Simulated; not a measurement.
Computed with DFT PBE, scalar-relativistic, plane waves, PAW. Settings: cutoff 420 eV, Γ-centred meshes spaced at most about 0.3 Å⁻¹ (2π included), Gaussian smearing. No spin polarisation.

These are static total energies at zero pressure.

Compare these two cells of Ga2O3, each relaxed at this level.

A.

```
CELL_PARAMETERS angstrom
1.59328 0.91988 6.04562
-1.59328 0.91988 6.04562
0.00000 -1.83976 6.04562
ATOMIC_POSITIONS crystal
Ga 0.21783 0.21783 0.21783
Ga 0.71778 0.71778 0.71778
O 0.38190 0.38190 0.38190
O 0.60352 0.60352 0.60352
O 0.82915 0.82915 0.82915
```

B.

```
CELL_PARAMETERS angstrom
6.22710 -1.54165 0.00000
6.22710 1.54165 0.00000
-1.39228 0.00000 5.71033
ATOMIC_POSITIONS crystal
Ga 0.34150 0.34150 0.68582
Ga 0.65850 0.65850 0.31418
Ga 0.91007 0.91007 0.20527
Ga 0.08993 0.08993 0.79473
O 0.50397 0.50397 0.74331
O 0.49602 0.49602 0.25669
O 0.82630 0.82630 0.43567
O 0.17369 0.17369 0.56433
O 0.16351 0.16351 0.10920
O 0.83649 0.83649 0.89080
```

**Question.** Which is lower in energy, and by how much?

**Answer.** B is lower, by 79 meV/atom. A has space group R3m (No. 160), 10.6 Å³/atom and a gap of 1.73 eV on its mesh; B has space group C2/m (No. 12), 11.0 Å³/atom and a gap of 2.01 eV. Counting O atoms around Ga (those within 1.25 times the shortest such distance or 1.15 times the sum of covalent radii; a plus sign parts nearer from farther groups; a slash parts the counts of unlike sites), A has Ga 3+2/6 and B has Ga 4/6. The lower one is the more open, so pressure narrows the difference. Origin: A, invented, then shaken at random and relaxed again; B, reached from a Materials Project cell.

Kohn–Sham gaps at this level usually fall short of measured ones. Cells relaxed within their symmetry can be saddle points.
